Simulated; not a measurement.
## CrAgS2: equation of state with PBE

Crystal: CrAgS2.

```
CELL_PARAMETERS angstrom
1.74870 1.00961 6.82700
-1.74870 1.00961 6.82700
0.00000 -2.01922 6.82700
ATOMIC_POSITIONS crystal
Ag 0.84400 0.84400 0.84400
Cr 0.00000 0.00000 0.00000
S 0.26590 0.26590 0.26590
S 0.72870 0.72870 0.72870
```

* Program: an electronic-structure code
* Task: equation of state
* Functional: PBE
* Potentials or basis: built-in PAW
* Cutoff: 420 eV
* Density cutoff: 1680 eV
* k mesh: 9 × 9 × 9
* Occupations: fermi-dirac, width 0.05 eV
* Spin: collinear spin, ferromagnetic start
* Starting moments: [0.0, 3.0, 0.0, 0.0] μB

```
Equilibrium volume                        : 18.31 Å³/atom
Bulk modulus at fixed shape and positions : 86 GPa
Pressure derivative of the bulk modulus   : 4.6
```

Energy against volume, from the lowest point:
| volume (Å³/atom) | energy (meV/atom) |
| --- | --- |
| 16.995 | 28.91 |
| 17.357 | 14.46 |
| 17.718 | 5.18 |
| 18.080 | 0.53 |
| 18.441 | 0.00 |
| 18.803 | 3.17 |
| 19.164 | 9.66 |

All runs of the series together: 2.9 min on 2 threads of Arm Neoverse V1, on a shared host.

Caveat: the cell was scaled at fixed shape and fractional positions, which overstates the stiffness of a crystal with free parameters, most of all of layers and chains.
